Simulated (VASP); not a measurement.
# ZrGeSb (P4/nmm) in VASP: reference runs, part 2 of 2

VASP 6.6.1.

## Step 3: Single point, PBE (atoms moved at random, drawn with an rms of 0.05 Å)

File INCAR:

```
ALGO = Normal ; EDIFF = 1E-7
ENCUT = 520 ; GGA = PE
ISIF = 2 ; ISMEAR = -1
LASPH = T ; LCHARG = F
LREAL = F ; LWAVE = F
NBANDS = 40 ; NELM = 80
PREC = Accurate ; SIGMA = 0.05
```

File KPOINTS:

```
k-points
0
Gamma
  7 7 3
```

File POSCAR:

```
ZrGeSb
1.0
    3.8216288300      0.0000000000      0.0000000000
    0.0000000000      3.8216288300      0.0000000000
    0.0000000000      0.0000000000      8.7151509300
Sb Zr Ge
2 2 2
Direct
   -0.0058430000      0.5052320000      0.3833210000
    0.4982090000     -0.0059040000      0.6117790000
   -0.0004090000      0.5013530000      0.7516240000
    0.4942950000      0.0116010000      0.2453430000
   -0.0054900000     -0.0072530000     -0.0036580000
    0.4885540000      0.4982850000      0.0008420000
```

Potentials or basis: VASP PAW PBE potentials, release 64 (Sb, Zr_sv, Ge_d).

Command:

```
$ cat potpaw_PBE.64/Sb/POTCAR potpaw_PBE.64/Zr_sv/POTCAR potpaw_PBE.64/Ge_d/POTCAR > POTCAR
$ mpirun -np 1 vasp_std > vasp.out
```

OUTCAR:

```text
EDIFF = 1E-7
   ENCUT = 520
   GGA = PE
   ISIF = 2
   ISMEAR = -1
   LASPH = T
   LREAL = F
   NELM = 80
   PREC = Accurate

 ion  position               nearest neighbor table
   1  0.994  0.505  0.383-   4 2.94   4 2.94   4 2.97   4 2.97   3 3.21   2 3.32   2 3.34   2 3.37
                             2 3.39
   2  0.498  0.994  0.612-   3 2.94   3 2.95   3 2.98   3 2.99   4 3.19   1 3.32   1 3.34   1 3.37
                             1 3.39
   3  1.000  0.501  0.752-   5 2.84   6 2.87   5 2.89   6 2.92   2 2.94   2 2.95   2 2.98   2 2.99
                             1 3.21
   4  0.494  0.012  0.245-   6 2.83   5 2.89   5 2.89   6 2.90   1 2.94   1 2.94   1 2.97   1 2.97
                             2 3.19
   5  0.995  0.993  0.996-   6 2.67   6 2.70   6 2.70   6 2.73   3 2.84   3 2.89   4 2.89   4 2.89

   6  0.489  0.498  0.001-   5 2.67   5 2.70   5 2.70   5 2.73   4 2.83   3 2.87   4 2.90   3 2.92

  LATTYP: Found a simple tetragonal cell.
 ALAT       =     3.8216288300
 C/A-ratio  =     2.2804807368

  Lattice vectors:

 A1 = (   3.8216288300,   0.0000000000,   0.0000000000)
 A2 = (   0.0000000000,   3.8216288300,   0.0000000000)
 A3 = (   0.0000000000,   0.0000000000,   8.7151509300)

Analysis of symmetry for initial positions (statically):
[... 212 lines left out ...]
 Fermi energy:         8.6037609571

 k-point     1 :       0.0000    0.0000    0.0000
  band No.  band energies     occupation
      1     -40.0261      2.00000
      2     -40.0140      2.00000
      3     -18.1509      2.00000
      4     -18.1286      2.00000
      5     -18.0484      2.00000
      6     -18.0477      2.00000
[... 1709 lines left out ...]
     39      12.4292      0.00000
     40      13.0631      0.00000

 [... further k-points ...]

------------------------ aborting loop because EDIFF is reached ----------------------------------------

  FORCE on cell =-STRESS in cart. coord.  units (eV):
  Direction    XX          YY          ZZ          XY          YZ          ZX
  --------------------------------------------------------------------------------------
  -------------------------------------------------------------------------------------
  Total        1.1307335      1.3885981      0.2149488     -0.0178476     -0.0592979      0.0711948
  in kB       14.2330812     17.4789449      2.7056631     -0.2246568     -0.7464115      0.8961627
  external PRESSURE =      11.4725630 kB  Pullay stress =       0.0000000 kB

 VOLUME and BASIS-vectors are now :
 -----------------------------------------------------------------------------
  energy-cutoff  :      520.00
  volume of cell :      127.28
      direct lattice vectors                 reciprocal lattice vectors
     3.821628830  0.000000000  0.000000000     0.261668530  0.000000000  0.000000000
     0.000000000  3.821628830  0.000000000     0.000000000  0.261668530  0.000000000
     0.000000000  0.000000000  8.715150930     0.000000000  0.000000000  0.114742706

 POSITION                                       TOTAL-FORCE (eV/Angst)
 -----------------------------------------------------------------------------------
      3.79930      1.93081      3.34070         0.030746      0.121227      0.229108
      1.90397      3.79907      5.33175         0.009292      0.225805     -0.161491
      3.82007      1.91599      6.55052        -0.139551     -0.179072     -0.335810
      1.88901      0.04433      2.13820         0.010623     -0.376722      0.300896
      3.80065      3.79391      8.68327        -0.058005      0.165965      0.108951
      1.86707      1.90426      0.00734         0.146896      0.042797     -0.141653
 -----------------------------------------------------------------------------------
    total drift:                                0.000101      0.000117      0.000380

  FREE ENERGIE OF THE ION-ELECTRON SYSTEM (eV)
  ---------------------------------------------------
  free  energy   TOTEN  =       -37.9158008665 eV

  energy  without entropy=      -37.8908304407  energy(sigma->0) =      -37.90331565
```

OSZICAR:

```text
N       E                     dE             d eps       ncg     rms          rms(c)
DAV:   1     0.739888545454E+03    0.73989E+03   -0.28329E+04  7304   0.289E+03
DAV:   2     0.810432354652E+02   -0.65885E+03   -0.63462E+03  6128   0.878E+02
DAV:   3    -0.291599563255E+02   -0.11020E+03   -0.10700E+03  7744   0.201E+02
DAV:   4    -0.386720523420E+02   -0.95121E+01   -0.94244E+01  8896   0.595E+01
DAV:   5    -0.393247606961E+02   -0.65271E+00   -0.65187E+00  9000   0.131E+01    0.176E+01
DAV:   6    -0.379492633858E+02    0.13755E+01   -0.53450E+00  9776   0.178E+01    0.677E+00
DAV:   7    -0.379237652015E+02    0.25498E-01   -0.71158E-01  8000   0.555E+00    0.253E+00
DAV:   8    -0.379160226098E+02    0.77426E-02   -0.75578E-02  8752   0.173E+00    0.490E-01
DAV:   9    -0.379158001091E+02    0.22250E-03   -0.10375E-02  8368   0.713E-01    0.213E-01
DAV:  10    -0.379157745149E+02    0.25594E-04   -0.21750E-03  8464   0.314E-01    0.113E-01
DAV:  11    -0.379158000129E+02   -0.25498E-04   -0.45135E-04  7648   0.139E-01    0.338E-02
DAV:  12    -0.379158019786E+02   -0.19657E-05   -0.81923E-05  8736   0.756E-02    0.118E-02
DAV:  13    -0.379158011673E+02    0.81125E-06   -0.11104E-05  8104   0.378E-02    0.577E-03
DAV:  14    -0.379158007943E+02    0.37300E-06   -0.29904E-06  8600   0.283E-02    0.194E-03
DAV:  15    -0.379158009252E+02   -0.13089E-06   -0.49434E-07  6640   0.206E-02    0.628E-04
DAV:  16    -0.379158008665E+02    0.58770E-07   -0.96603E-08  4752   0.314E-03
   1 F= -.37915801E+02 E0= -.37903316E+02  d E =-.249704E-01
```

Wall time 9.1 min (1 thread of AMD EPYC 7R13 (Zen 3), shared host); peak memory 0.43 GiB.

What came out:

```
Free energy            : -37.9158 eV
Pressure               : 1.1 GPa
Largest force          : 0.482 eV/Å
Band gap on the k mesh : none (metal or under the smearing width)
```

Forces on the atoms (eV/Å):
```
Sb   0.031  0.121  0.229
Sb   0.009  0.226 -0.161
Zr  -0.140 -0.179 -0.336
Zr   0.011 -0.377  0.301
Ge  -0.058  0.166  0.109
Ge   0.147  0.043 -0.142
```

Levels at points of the mesh, in eV from the Fermi level:
```tsv
k point	band 29	band 30	band 31	band 32	band 33	band 34
(0.00, 0.00, 0.00)	-1.04	0.51	0.59	0.68	0.70	1.50
```

The run has no spin-orbit coupling, so splittings on Sb are missing.
